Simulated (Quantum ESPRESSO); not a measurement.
# TePt (R-3m) in Quantum ESPRESSO: settings compared

The runs below take TePt through band structure, single point, equation of state, with PBEsol, PBE.

Program: Quantum ESPRESSO 7.5. These are calculated values, not measurements. Logs are shortened: lines on timing, memory, paths and dates and some standing lists are left out, and cuts for length are marked.

## (1) The crystal as given

It takes space group R-3m (No. 166, trigonal). Conventional cell: a = 3.963 Å, b = 3.963 Å, c = 19.983 Å, α = 90.00°, β = 90.00°, γ = 120.00°. Pt (site symmetry 3m) is surrounded by 3 Te at 2.59 Å and 3 Pt at 2.72 Å. Te (site symmetry 3m) is surrounded by 3 Pt at 2.59 Å.

## (2) Band structure, PBEsol

Input file pw.in:

```
&CONTROL
  calculation = 'scf'
  prefix = 'pwscf'
  outdir = './tmp'
  pseudo_dir = './pseudo'
  tprnfor = .true.
  tstress = .true.
  disk_io = 'low'
/
&SYSTEM
  ibrav = 0
  celldm(1) = 8
  nat = 4
  ntyp = 2
  ecutwfc = 45
  ecutrho = 360
  nbnd = 31
  occupations = 'smearing'
  smearing = 'fd'
  degauss = 0.00367493
/
&ELECTRONS
  conv_thr = 8d-10
  electron_maxstep = 120
  mixing_beta = 0.5
/
ATOMIC_SPECIES
Pt   195.0840 pt_pbesol_v1.4.uspp.F.UPF
Te   127.6000 te_pbesol_v1.uspp.F.UPF
CELL_PARAMETERS alat
  0.4680771595442   0.2702444740694   1.5734411227369
 -0.4680771595442   0.2702444740694   1.5734411227369
  0.0000000000000  -0.5404889481388   1.5734411227369
ATOMIC_POSITIONS crystal
Pt     0.1296666667    0.1296666667    0.1296666667
Pt     0.8703333333    0.8703333333    0.8703333333
Te     0.4020000000    0.4020000000    0.4020000000
Te     0.5980000000    0.5980000000    0.5980000000
K_POINTS automatic
8 8 8 0 0 0
```

Input file bands.in:

```
&CONTROL
  calculation = 'bands'
  prefix = 'pwscf'
  outdir = './tmp'
  pseudo_dir = './pseudo'
  disk_io = 'low'
  verbosity = 'high'
/
&SYSTEM
  ibrav = 0
  celldm(1) = 8
  nat = 4
  ntyp = 2
  ecutwfc = 45
  ecutrho = 360
  nbnd = 31
  occupations = 'smearing'
  smearing = 'fd'
  degauss = 0.00367493
/
&ELECTRONS
  conv_thr = 1d-08
  electron_maxstep = 120
  mixing_beta = 0.5
  diago_full_acc = .true.
  startingwfc = 'random'
/
ATOMIC_SPECIES
Pt   195.0840 pt_pbesol_v1.4.uspp.F.UPF
Te   127.6000 te_pbesol_v1.uspp.F.UPF
CELL_PARAMETERS alat
  0.4680771595442   0.2702444740694   1.5734411227369
 -0.4680771595442   0.2702444740694   1.5734411227369
  0.0000000000000  -0.5404889481388   1.5734411227369
ATOMIC_POSITIONS crystal
Pt     0.1296666667    0.1296666667    0.1296666667
Pt     0.8703333333    0.8703333333    0.8703333333
Te     0.4020000000    0.4020000000    0.4020000000
Te     0.5980000000    0.5980000000    0.5980000000
K_POINTS crystal
60
 0.0000000000  0.0000000000  0.0000000000 1
 0.0625000000  0.0000000000  0.0000000000 1
 0.1250000000  0.0000000000  0.0000000000 1
 0.1875000000  0.0000000000  0.0000000000 1
 0.2500000000  0.0000000000  0.0000000000 1
 0.3125000000  0.0000000000  0.0000000000 1
 0.3750000000  0.0000000000  0.0000000000 1
 0.4375000000  0.0000000000  0.0000000000 1
 0.5000000000  0.0000000000  0.0000000000 1
 0.5000000000  0.0372665819 -0.0372665819 1
 0.5000000000  0.0745331637 -0.0745331637 1
 0.5000000000  0.1117997456 -0.1117997456 1
 0.5000000000  0.1490663274 -0.1490663274 1
 0.5000000000  0.1863329093 -0.1863329093 1
 0.8136670907  0.5000000000  0.1863329093 1
 0.7788151918  0.5000000000  0.2211848082 1
 0.7439632928  0.5000000000  0.2560367072 1
 0.7091113938  0.5000000000  0.2908886062 1
 0.6742594948  0.5000000000  0.3257405052 1
 0.6394075959  0.5000000000  0.3605924041 1
 0.6045556969  0.5000000000  0.3954443031 1
 0.5697037979  0.5000000000  0.4302962021 1
 0.5348518990  0.5000000000  0.4651481010 1
 0.5000000000  0.5000000000  0.5000000000 1
 0.3750000000  0.3750000000  0.3750000000 1
 0.2500000000  0.2500000000  0.2500000000 1
 0.1250000000  0.1250000000  0.1250000000 1
 0.0000000000  0.0000000000  0.0000000000 1
 0.0311969504  0.0000000000 -0.0311969504 1
 0.0623939008  0.0000000000 -0.0623939008 1
 0.0935908513  0.0000000000 -0.0935908513 1
 0.1247878017  0.0000000000 -0.1247878017 1
 0.1559847521  0.0000000000 -0.1559847521 1
 0.1871817025  0.0000000000 -0.1871817025 1
 0.2183786530  0.0000000000 -0.2183786530 1
 0.2495756034  0.0000000000 -0.2495756034 1
 0.2807725538  0.0000000000 -0.2807725538 1
 0.3119695042  0.0000000000 -0.3119695042 1
 0.3431664546  0.0000000000 -0.3431664546 1
 0.6568335454  0.3431664546  0.0000000000 1
 0.6254668363  0.3745331637  0.0000000000 1
 0.5941001272  0.4058998728  0.0000000000 1
 0.5627334181  0.4372665819  0.0000000000 1
 0.5313667091  0.4686332909  0.0000000000 1
 0.5000000000  0.5000000000  0.0000000000 1
 0.6568335454  0.6568335454  0.1863329093 1
 0.6411501908  0.6411501908  0.2176996184 1
 0.6254668363  0.6254668363  0.2490663274 1
 0.6097834818  0.6097834818  0.2804330365 1
 0.5941001272  0.5941001272  0.3117997456 1
 0.5784167727  0.5784167727  0.3431664546 1
 0.5627334181  0.5627334181  0.3745331637 1
 0.5470500636  0.5470500636  0.4058998728 1
 0.5313667091  0.5313667091  0.4372665819 1
 0.5156833545  0.5156833545  0.4686332909 1
 0.5000000000  0.5000000000  0.5000000000 1
 0.5000000000  0.0000000000  0.0000000000 1
 0.6045556969  0.1143888182  0.1143888182 1
 0.7091113938  0.2287776364  0.2287776364 1
 0.8136670907  0.3431664546  0.3431664546 1
```

Potentials or basis: GBRV 1.5 PBEsol.

Run with:

```
$ OMP_NUM_THREADS=1 mpirun -n 2 pw.x -nk 2 -in pw.in > pw.out
$ OMP_NUM_THREADS=1 mpirun -n 2 pw.x -nk 2 -in bands.in > bands.out
```

pw.out:

```text
This program is part of the open-source Quantum ESPRESSO suite
     for quantum simulation of materials; please cite
         "P. Giannozzi et al., J. Phys.:Condens. Matter 21 395502 (2009);
         "P. Giannozzi et al., J. Phys.:Condens. Matter 29 465901 (2017);
         "P. Giannozzi et al., J. Chem. Phys. 152 154105 (2020);
     in publications or presentations arising from this work. More details at

     Message from routine setup:
     using ibrav=0 with symmetry is DISCOURAGED, use correct ibrav instead

     K-points division:     npool     =       2
     Subspace diagonalization in iterative solution of the eigenvalue problem:
     a serial algorithm will be used

     G-vector sticks info
     --------------------
     sticks:   dense  smooth     PW     G-vecs:    dense   smooth      PW
     Sum        2743    1373    427                70571    24863    4411

     Using Slab Decomposition

     bravais-lattice index     =            0
     lattice parameter (alat)  =       8.0000  a.u.
     unit-cell volume          =     611.4289 (a.u.)^3
     number of atoms/cell      =            4
     number of atomic types    =            2
     number of electrons       =        44.00
     number of Kohn-Sham states=           31
     kinetic-energy cutoff     =      45.0000  Ry
     charge density cutoff     =     360.0000  Ry
     scf convergence threshold =      8.0E-10
     mixing beta               =       0.5000
     number of iterations used =            8  plain     mixing
     Exchange-correlation= SLA  PW   PSX  PSC
                           (   1   4  10   8   0   0   0)

     celldm(1)=   8.000000  celldm(2)=   0.000000  celldm(3)=   0.000000
     celldm(4)=   0.000000  celldm(5)=   0.000000  celldm(6)=   0.000000

     crystal axes: (cart. coord. in units of alat)
               a(1) = (   0.468077   0.270244   1.573441 )
               a(2) = (  -0.468077   0.270244   1.573441 )
               a(3) = (   0.000000  -0.540489   1.573441 )

     reciprocal axes: (cart. coord. in units 2 pi/alat)
               b(1) = (  1.068200  0.616726  0.211850 )
               b(2) = ( -1.068200  0.616726  0.211850 )
               b(3) = (  0.000000 -1.233451  0.211850 )

     PseudoPot. # 1 for Pt read from file:
     pt_pbesol_v1.4.uspp.F.UPF
     Pseudo is Ultrasoft + core correction, Zval = 16.0
     Generated by new atomic code, or converted to UPF format
     Using radial grid of  985 points,  6 beta functions with:
                l(1) =   0
                l(2) =   0
                l(3) =   1
                l(4) =   1
                l(5) =   2
                l(6) =   2
     Q(r) pseudized with  8 coefficients,  rinner =    1.300   1.300   1.300
                                                       1.300   1.300

     PseudoPot. # 2 for Te read from file:
     te_pbesol_v1.uspp.F.UPF
     Pseudo is Ultrasoft + core correction, Zval =  6.0
     Generated by new atomic code, or converted to UPF format
     Using radial grid of  891 points,  5 beta functions with:
                l(1) =   0
                l(2) =   0
                l(3) =   1
                l(4) =   1
                l(5) =   2
     Q(r) pseudized with  6 coefficients,  rinner =    1.800   1.800   1.800
                                                       1.800   1.800

     atomic species   valence    mass     pseudopotential
     Pt               16.00   195.08400     Pt( 1.00)
     Te                6.00   127.60000     Te( 1.00)

     12 Sym. Ops., with inversion, found

   Cartesian axes

     site n.     atom                  positions (alat units)
         1        Pt     tau(   1) = (  -0.0000000   0.0000000   0.6120686  )
         2        Pt     tau(   2) = (  -0.0000000   0.0000000   4.1082548  )
         3        Te     tau(   3) = (   0.0000000  -0.0000000   1.8975700  )
         4        Te     tau(   4) = (  -0.0000000   0.0000000   2.8227534  )

     number of k points=    65  Fermi-Dirac smearing, width (Ry)=  0.0037
                       cart. coord. in units 2pi/alat
        k(    1) = (   0.0000000   0.0000000   0.0000000), wk =   0.0039062
        k(    2) = (   0.0000000  -0.1541814   0.0264812), wk =   0.0234375
        k(    3) = (   0.0000000  -0.3083628   0.0529625), wk =   0.0234375
        k(    4) = (   0.0000000  -0.4625441   0.0794437), wk =   0.0234375
        k(    5) = (   0.0000000   0.6167255  -0.1059249), wk =   0.0117188
        k(    6) = (  -0.1335250  -0.0770907   0.0529625), wk =   0.0234375
[... 57 lines left out ...]
        k(   64) = (   0.9346750   0.3854535  -0.1059249), wk =   0.0234375
        k(   65) = (   0.0000000   0.0000000  -0.3177748), wk =   0.0039062

     Dense  grid:    70571 G-vectors     FFT dimensions: (  81,  81,  81)

     Smooth grid:    24863 G-vectors     FFT dimensions: (  60,  60,  60)

     Initial potential from superposition of free atoms

     starting charge      42.9996, renormalised to      44.0000

     negative rho (up, down):  3.712E-01 0.000E+00
     Starting wfcs are   32 randomized atomic wfcs

     Self-consistent Calculation

     iteration #  1     ecut=    45.00 Ry     beta= 0.50
     Davidson diagonalization with overlap
     ethr =  1.00E-02,  avg # of iterations =  6.1

     negative rho (up, down):  3.431E-01 0.000E+00

     total energy              =    -472.72824391 Ry
     estimated scf accuracy    <       2.96405460 Ry

     iteration #  2     ecut=    45.00 Ry     beta= 0.50
     Davidson diagonalization with overlap
     ethr =  6.74E-03,  avg # of iterations =  2.0

     negative rho (up, down):  3.484E-01 0.000E+00

     total energy              =    -473.21343558 Ry
     estimated scf accuracy    <       5.54177803 Ry
[... 64 lines left out ...]
     iteration # 10     ecut=    45.00 Ry     beta= 0.50
     Davidson diagonalization with overlap
     ethr =  1.08E-10,  avg # of iterations =  2.5

     negative rho (up, down):  3.454E-01 0.000E+00

     total energy              =    -474.05927449 Ry
     estimated scf accuracy    <          5.9E-09 Ry

     iteration # 11     ecut=    45.00 Ry     beta= 0.50
     Davidson diagonalization with overlap
     ethr =  1.35E-11,  avg # of iterations =  2.6

     negative rho (up, down):  3.454E-01 0.000E+00

     End of self-consistent calculation

          k = 0.0000 0.0000 0.0000 (  3081 PWs)   bands (ev):

   -40.7149 -40.7149 -40.5858 -40.5858 -40.5426 -40.4413  -1.2759   0.2691
     5.2835   6.5879   6.5879   7.2721   7.2721   7.7372   9.0456   9.0456
    10.1343  10.1343  10.3730  12.7906  12.7906  12.9762  13.3486  14.9790
    14.9790  16.6263  18.1730  18.4324  18.4324  20.2082  20.2943

          k = 0.0000-0.1542 0.0265 (  3101 PWs)   bands (ev):

   -40.7173 -40.7152 -40.6023 -40.5838 -40.5268 -40.4416  -1.1151   0.3258
     5.4442   6.6238   6.6624   7.0542   7.4769   7.7965   8.6767   8.8162
    10.1047  10.1606  10.4538  11.5279  12.7011  13.2154  13.8261  14.3357
    14.5529  17.3077  17.7312  18.3946  18.8816  19.3632  20.5082

          k = 0.0000-0.3084 0.0530 (  3106 PWs)   bands (ev):

   -40.7228 -40.7155 -40.6280 -40.5792 -40.5023 -40.4432  -0.6845   0.4833
     5.7241   6.2280   6.7635   7.2286   7.7908   8.0110   8.4018   8.6074
     9.8580  10.0170  10.2587  10.4996  11.5681  12.4263  13.3315  13.7913
    15.3733  16.5026  17.4375  18.8499  19.7550  20.1353  20.3750
[... 262 lines left out ...]
   -40.7336 -40.7078 -40.6596 -40.5723 -40.4723 -40.4510   0.3460   0.4194
     5.6217   6.3217   7.1036   7.1597   7.6414   7.9309   8.4438   9.0186
     9.3740   9.7326   9.8096  10.0556  10.4594  11.1191  11.8850  13.8242
    15.1872  16.3786  17.7379  18.3645  18.7682  20.8498  22.1464

          k = 0.6676 0.0771-0.1324 (  3125 PWs)   bands (ev):

   -40.7390 -40.6944 -40.6748 -40.5697 -40.4641 -40.4556   0.4107   0.6030
     6.0985   6.3461   6.7715   7.0226   7.3085   8.0418   8.5323   8.8458
     9.0176   9.4931   9.8019  10.2075  10.3677  11.4455  11.6031  13.2849
    15.4841  15.6747  18.6412  19.0984  20.0044  20.9670  21.3836

          k = 0.6676-0.0771-0.1059 (  3126 PWs)   bands (ev):

   -40.7390 -40.6944 -40.6748 -40.5697 -40.4641 -40.4556   0.3152   0.7175
     5.9255   6.1830   6.7399   7.1247   7.5072   8.1822   8.7889   8.7905
     9.3649   9.6074   9.6113  10.0672  10.6334  10.8367  10.9213  13.5511
    15.2357  16.9639  18.7104  18.8422  19.2301  21.3922  21.6410

          k = 0.5341 0.3084-0.1324 (  3115 PWs)   bands (ev):

   -40.7300 -40.7136 -40.6567 -40.5732 -40.4713 -40.4517   0.2876   0.4973
     5.4467   6.1066   7.0453   7.1402   8.0430   8.2150   8.6673   9.3061
     9.3386   9.6387   9.6599  10.2560  10.4650  10.5034  11.3468  14.4551
    15.4185  16.8246  17.2044  18.2847  18.3843  19.3226  23.0171

          k = 0.5341 0.1542-0.1059 (  3123 PWs)   bands (ev):

   -40.7336 -40.7078 -40.6596 -40.5723 -40.4723 -40.4510   0.1829   0.6009
     5.6356   6.1882   7.0160   7.2269   7.6318   8.1174   8.8637   9.0671
     9.1590   9.6321   9.8923   9.9727  10.3166  10.4476  12.3478  13.7697
    15.7170  16.7455  17.6755  18.0992  18.3792  21.0565  22.2286
[... 129 lines left out ...]
   -40.7220 -40.7146 -40.6216 -40.5803 -40.5087 -40.4425  -0.3768  -0.1860
     6.1643   6.5636   6.8123   7.1955   7.2959   7.8041   8.4799   9.2060
     9.7723   9.9079  10.5201  10.5570  11.3996  11.9965  13.7650  13.8958
    15.1630  16.9183  17.7806  18.8068  19.2781  19.8409  20.4485

          k = 0.0000 0.0000-0.3178 (  3098 PWs)   bands (ev):

   -40.7149 -40.7149 -40.5858 -40.5858 -40.5426 -40.4413  -0.6931  -0.5934
     6.6107   6.6107   6.6366   7.2146   7.2146   7.2473   9.0728   9.0728
    10.1484  10.1484  10.4139  10.5126  13.3433  13.3433  14.0445  14.0445
    15.6212  16.6139  16.8202  18.8657  18.8658  20.4154  20.4154

     the Fermi energy is    12.1103 ev

!    total energy              =    -474.05927449 Ry
     estimated scf accuracy    <          6.6E-10 Ry
     smearing contrib. (-TS)   =      -0.00126518 Ry
     internal energy E=F+TS    =    -474.05800931 Ry

     The total energy is F=E-TS. E is the sum of the following terms:
     one-electron contribution =    -220.20638998 Ry
     hartree contribution      =     135.20338768 Ry
     xc contribution           =    -142.15959547 Ry
     ewald contribution        =    -246.89541154 Ry

     convergence has been achieved in  11 iterations

     negative rho (up, down):  3.454E-01 0.000E+00

     Forces acting on atoms (cartesian axes, Ry/au):

     atom    1 type  1   force =    -0.00000000    0.00000000    0.01723824
     atom    2 type  1   force =     0.00000000   -0.00000000   -0.01723824
     atom    3 type  2   force =    -0.00000000    0.00000000   -0.01325727
     atom    4 type  2   force =     0.00000000   -0.00000000    0.01325727

     Total force =     0.030754     Total SCF correction =     0.000051

     Computing stress (Cartesian axis) and pressure

     negative rho (up, down):  3.454E-01 0.000E+00
          total   stress  (Ry/bohr**3)                   (kbar)     P=        8.50
   0.00008504  -0.00000000   0.00000000           12.51       -0.00        0.00
   0.00000000   0.00008504  -0.00000000            0.00       12.51       -0.00
  -0.00000000   0.00000000   0.00000317           -0.00        0.00        0.47

=------------------------------------------------------------------------------=
   JOB DONE.
=------------------------------------------------------------------------------=
```

Run time: 4 min. Hardware: 2 MPI ranks of Arm Neoverse V2, shared host; peak memory 0.5 GiB.

What came out:

```
Free energy            : -6449.9050 eV
Pressure               : 0.8 GPa
Largest force          : 0.443 eV/Å
Band gap on the k mesh : none (metal or under the smearing width)
```

Forces in eV/Å, atoms in the order of the input:
```
Pt   0.000  0.000  0.443
Pt   0.000  0.000 -0.443
Te   0.000  0.000 -0.341
Te   0.000  0.000  0.341
```

Levels at the corners of the path, in eV from the Fermi level:
```
point  band 19  band 20  band 21  band 22  band 23  band 24  band 25  band 26
    Γ    -1.74     0.68     0.68     0.87     1.24     2.87     2.87     4.52
    L    -2.47    -1.94    -1.87    -1.06     0.31     1.35     1.96     3.76
   B1    -2.34    -2.01    -1.26    -1.26    -0.37     1.13     3.35     3.39
    B    -2.34    -2.01    -1.26    -1.26    -0.37     1.13     3.35     3.39
    Z    -1.70    -1.60     1.23     1.23     1.93     1.93     3.51     4.50
    Γ    -1.74     0.68     0.68     0.87     1.24     2.87     2.87     4.52
    X    -2.29    -2.02    -1.51    -0.82    -0.71     1.19     3.03     4.06
    Q    -2.29    -2.02    -1.51    -0.82    -0.71     1.19     3.03     4.06
    F    -2.47    -1.81    -1.73    -1.33    -1.16     2.54     3.83     4.72
   P1    -2.31    -1.81    -1.57    -1.50    -0.83     2.26     2.81     4.72
    Z    -1.70    -1.60     1.23     1.23     1.93     1.93     3.51     4.50
    L    -2.47    -1.94    -1.87    -1.06     0.31     1.35     1.96     3.76
    P    -2.31    -1.81    -1.57    -1.50    -0.83     2.26     2.81     4.72
```

Caveat: spin-orbit coupling is left out, which moves the levels of the heavy elements.

(Part 1 of 2 ends here.)
